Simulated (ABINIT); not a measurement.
CrB2:

```
Cr B
1.0
     2.97000    0.00000    0.00000
    -1.48500    2.57210    0.00000
     0.00000    0.00000    3.07000
Cr B
1 2
Direct
  0.00000 0.00000 0.00000
  0.66667 0.33333 0.50000
  0.33333 0.66667 0.50000
```

```yaml
Program: ABINIT 10.8.3 (patched build)
Task: relaxation of cell and atoms
Functional: PBEsol
Potentials_or_basis: unnamed-code PAW PBE default generated set, frozen core
Cutoff: 419 eV
k_mesh: 8 × 8 × 7
Occupations: fermi-dirac, width 0.05 eV
Spin: collinear spin, ferromagnetic start
Starting_moments: "[3.0, 0.0, 0.0] μB"
```

At the start: pressure -11.7 GPa; volume 7.82 Å³/atom.

Q: How do energy, volume and symmetry change on relaxing?

A: Over 8 steps the energy falls by 18.2 meV/atom and the volume is 7.41 Å³/atom (-5.2 %); space group P6/mmm (No. 191, to 0.05 Å); moment 0.73 μB per cell.

Step by step:
```tsv
step	energy change (eV)	largest force (eV/Å)	pressure (GPa)	volume (Å³)
1	0.0000	0.0000	-11.70	23.45
2	-0.0431	0.0000	-3.31	22.62
3	-0.0510	0.0000	0.99	22.24
4	-0.0533	0.0000	0.95	22.21
5	-0.0547	0.0000	0.07	22.23
6	-0.0547	0.0000	-0.01	22.23
7	-0.0547	0.0000	-0.01	22.23
8	-0.0547	0.0000	0.00	22.23
```

Final structure:
```xyz
3
Lattice="2.9504 0.0000 0.0000 -1.4752 2.5551 0.0000 0.0000 0.0000 2.9483" Properties=species:S:1:pos:R:3 pbc="T T T"
Cr    0.0000    0.0000    0.0000
B     1.4752    0.8517    1.4741
B     0.0000    1.7034    1.4741
```

Caveat: the atomic spheres overlap; the PAW data sets were made with another functional, which shifts forces and pressure a little; a cell with one magnetic atom can't hold antiferromagnetic order, which such compounds often take.

The PBEsol cell relaxation behind this (3 atoms in its input) took 19 min of wall time on one thread of Arm Neoverse V1. Command: `abinit run.abi > log 2>&1`. The host was shared with other jobs, which can slow a run.
